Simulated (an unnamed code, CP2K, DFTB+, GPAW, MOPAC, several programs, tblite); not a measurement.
# CuI (P6_3mc) from semi-empirical methods to plane-wave DFT

CuI (started from an entry of an open crystallographic database), relaxed with r2SCAN in the unnamed code, was computed with several methods. Space group P6_3mc (No. 186), hexagonal; a = 4.247 Å, c = 7.000 Å in the conventional setting, 27.33 Å³ an atom. Around Cu lie 4 I at 2.61 Å; around I lie 4 Cu at 2.61 Å. No spin polarisation and no zero-point or thermal motion.

```cif
data_structure
_symmetry_space_group_name_H-M 'P 1'
_symmetry_Int_Tables_number 1
_cell_length_a 4.2470
_cell_length_b 4.2470
_cell_length_c 6.9997
_cell_angle_alpha 90.000
_cell_angle_beta 90.000
_cell_angle_gamma 120.000
_cell_volume 109.34
loop_
_atom_site_label
_atom_site_type_symbol
_atom_site_fract_x
_atom_site_fract_y
_atom_site_fract_z
_atom_site_occupancy
Cu1 Cu 0.33333 0.66667 0.00641 1
Cu2 Cu 0.66667 0.33333 0.50641 1
I1 I 0.33333 0.66667 0.37859 1
I2 I 0.66667 0.33333 0.87859 1
```

Gaps and times are for a single point on this cell; volume and bulk modulus come from each method's own relaxation or energy curve at fixed shape, which is too stiff where a cell has free coordinates or axes. Times are rough, from shared hosts (Intel Xeon 6975P-C), and each method has its own mesh and cell size. A dagger marks a closed or tiny gap in a crystal that DFT finds insulating: a failure of the method or a wrong SCF state. A double dagger marks a value from a curve with shape and coordinates held. A star marks a curve whose lowest point is an end point. PM6 (MOPAC), PM7 (MOPAC), GFN1-xTB (tblite), GFN2-xTB (tblite) treat a cluster of cells at its zone centre, which samples few k points: where these miss a band edge, the gap comes out too large for that reason alone. Gaps from k meshes are read at a limited set of points (mesh, symmetry points, PBE's band edges), so each method's own least gap may be somewhat smaller. xTB and the PM methods were fitted mostly to molecules, and can miss a solid's gap by electronvolts. Minimal bases can be far off for gaps. GLLB-SC's gap includes the derivative discontinuity. d marks a direct gap, i an indirect one (no mark: not told apart), a dash a value that wasn't computed or didn't pass its checks.

```tsv
method	kind	gap (eV)	own volume (Å³/atom)	bulk modulus (GPa)	atoms computed	processor time
GFN1-xTB (DFTB+)	tight binding	2.84 d	–	–	4	–
light PBE (260 eV and a coarse mesh)	light plane-wave	1.42 d	–	–	4	2.4 s
GFN1-xTB (tblite)	tight binding	2.83	29.95*‡	53*‡	72	–
GFN2-xTB (tblite)	tight binding	5.82	27.74‡	44‡	72	–
PBE/single zeta (GPAW)	small basis	0.00†	–	–	4	–
PM7 (MOPAC)	semi-empirical	13.34	–	–	72	–
PBE	semilocal	1.21 d	28.09	39‡	4	13 s
PBE/SZV (CP2K)	small basis	0.92 d	–	–	4	–
PM6 (MOPAC)	semi-empirical	0.00†	–	–	72	–
r2SCAN	semilocal	1.72 d	27.33	43‡	4	28 s
GLLB-SC (GPAW)	model potential	2.66	–	–	4	–
PBE/DZVP (CP2K)	small basis	1.25 d	29.14‡	37‡	4	–
```

Against r2SCAN (1.72 eV) and with closed or daggered gaps left aside, the nearest gap at the points sampled is that of light PBE (260 eV and a coarse mesh) (-0.30 eV) and the farthest that of PM7 (MOPAC) (+11.62 eV). r2SCAN is only a yardstick of convenience: semilocal gaps usually lie below measured ones, which GLLB-SC and hybrids aim to mend.

Volumes against r2SCAN's: PBE +2.8 %.

Spin-orbit coupling is left out, which matters wherever the heavy atoms make up the band edges.
